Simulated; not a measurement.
Rb2Te: what changed settings do

All trials start from this input:

```yaml
crystal:
  lattice:
    - [0.0, 4.281104429, 4.281104429]
    - [4.281104429, 0.0, 4.281104429]
    - [4.281104429, 4.281104429, 0.0]
  atoms:
    - { symbol: Rb, position: [0.25, 0.25, 0.25] }
    - { symbol: Rb, position: [0.75, 0.75, 0.75] }
    - { symbol: Te, position: [0.0, 0.0, 0.0] }
basis:
  ecutwfc: 420
kpoints:
  mp_grid: { grid: [4, 4, 4] }
hamiltonian:
  xc: pbe
scf:
  occupations: { method: gaussian, width: 0.1 }
output:
  forces: true
  stress: true
  eigenvalues: true
```

Command:

```bash
dft run input.yaml --threads 1 --pin off --max-ram 1331MiB --backend cpu --events-out ev --progress --plain --runs-dir out
```

The run converges in 6 SCF iterations on 8 irreducible k-points: pressure 0.16 GPa, gap on the sampled k-points 1.91 eV.

Settings here are deliberately varied, not converged. Each trial's input is given as a difference from the reference's; energies are extrapolated to zero smearing where there is one, and pressure is positive in compression. Charged cells sit in a uniform background, and their pressures hang on that convention.

Trial 1:

```diff
+total_charge: -0.1
 basis:
-  ecutwfc: 420
+  ecutwfc: "10 Ha"
 kpoints:
-  mp_grid: { grid: [4, 4, 4] }
+  mp_grid: { grid: [1, 1, 1], shift: [0, 0, 0.5] }
```

The run converges in 8 SCF iterations on 1 irreducible k-point: pressure 0.26 GPa (with the neutralising background of the charged cell), largest force 0.619 eV/Å, no gap. It warns that the cutoff lies under the recommended one, 420 eV for these potentials.

Trial 2:

```diff
 basis:
-  ecutwfc: 420
+  ecutwfc: "0.4 keV"
 scf:
+  convergence: { dr2_threshold: "1e-13 eV" }
+  max_iter: 53
```

The program refuses the input:

```text
Error: YAML parse error: error: line 11 column 12: unknown unit factor `keV`
```

Next try, with these keys changed back:

```diff
 basis:
-  ecutwfc: "0.4 keV"
+  ecutwfc: 420
```

The run converges in 10 SCF iterations on 8 irreducible k-points: the reference's energy to 0.01 meV per atom, pressure 0.16 GPa, gap on the sampled k-points 1.91 eV.

Trial 3:

```diff
 crystal:
   atoms:
-    - { symbol: Te, position: [0.0, 0.0, 0.0] }
+    - { symbol: Te, position: [0.0, 0.0, 0.0], spin: 1.0 }
 kpoints:
-  mp_grid: { grid: [4, 4, 4] }
+  mp_grid: { grid: [1, 5, 4] }
 scf:
+  lower_state_search: "off"
+  max_iter: 300
 output:
+  populations: true
+magnetization:
+  spin_polarized: true
```

The run converges in 14 SCF iterations on 11 irreducible k-points: energy 7.22 meV per atom above the reference, pressure -0.26 GPa, largest force 0.175 eV/Å, gap on the sampled k-points 1.87 eV, cell moment 0.00 μB. It warns that the starting moments were lost; that the mesh lowers the symmetry.

Trial 4:

```diff
-basis:
-  ecutwfc: 420
+basis: {}
 kpoints:
-  mp_grid: { grid: [4, 4, 4] }
+  mp_grid: { kspacing: 1.3 }
 scf:
+  mixing: { beta: 0.35, ndim: 1, globalisation: backtrack }
+  initial_density: { chi_scale: 0, normalization: atom }
+  max_iter: 80
```

The run converges in 15 SCF iterations on 1 irreducible k-point: energy 83.4 meV per atom above the reference, pressure -2.38 GPa, gap on the sampled k-points 2.05 eV.

Trial 5:

```diff
 kpoints:
-  mp_grid: { grid: [4, 4, 4] }
+  mp_grid: { kspacing: 0.44 }
 scf:
+  lower_state_search: "on"
+  max_iter: 56
```

The program refuses the input:

```text
Error: YAML parse error: error: line 18 column 3: unknown variant `on`, expected one of off, light, standard, full
```

Next try, with these keys changed back:

```diff
 scf:
-  lower_state_search: "on"
```

The run converges in 6 SCF iterations on 4 irreducible k-points: energy 0.96 meV per atom above the reference, pressure 0.16 GPa, gap on the sampled k-points 1.94 eV.

Trial 6:

```diff
+total_charge: -1
-basis:
-  ecutwfc: 420
+basis: {}
 kpoints:
-  mp_grid: { grid: [4, 4, 4] }
+  mp_grid: { kspacing: 0.49 }
 hamiltonian:
+  pseudopotentials: { kind: nc }
 scf:
-  occupations: { method: gaussian, width: 0.1 }
+  occupations: { method: methfessel_paxton, width: 0.14 }
+  max_iter: 100
```

The run converges in 11 SCF iterations on 4 irreducible k-points: at 1120 eV, the cutoff that these potentials take when none is typed, pressure -1.66 GPa (with the neutralising background of the charged cell), no gap.

Trial 7:

```diff
 hamiltonian:
-  xc: pbe
+  xc: rpbe
 scf:
-  occupations: { method: gaussian, width: 0.1 }
+  occupations: { method: gaussian, width: "0.005 Ry" }
+  max_iter: 80
+  convergence: { dr2_threshold: "1e-6 eV" }
```

The run converges in 6 SCF iterations on 8 irreducible k-points: pressure 0.96 GPa, gap on the sampled k-points 2.14 eV. It warns that the SCF threshold is loose for the forces; that the SCF threshold is loose for the stress.

Trial 8:

```diff
 basis:
-  ecutwfc: 420
+  ecutwfc: "17 Ha"
+  ecutrho_ratio: 4
 hamiltonian:
-  xc: pbe
+  xc: pbesol
 scf:
-  occupations: { method: gaussian, width: 0.1 }
+  occupations: { method: fixed }
```

The run converges in 6 SCF iterations on 8 irreducible k-points: pressure -0.53 GPa, gap on the sampled k-points 1.83 eV.

Wall-clock times with 3 atoms in the input, where recorded: PBEsol single point, 4.5 s; PBE single point (7 runs), 2.4 to 17 s each; RPBE single point, 5.4 s. They ran on one thread (processor not recorded). The times give a sense of scale, and aren't a controlled comparison. The program was a development build.
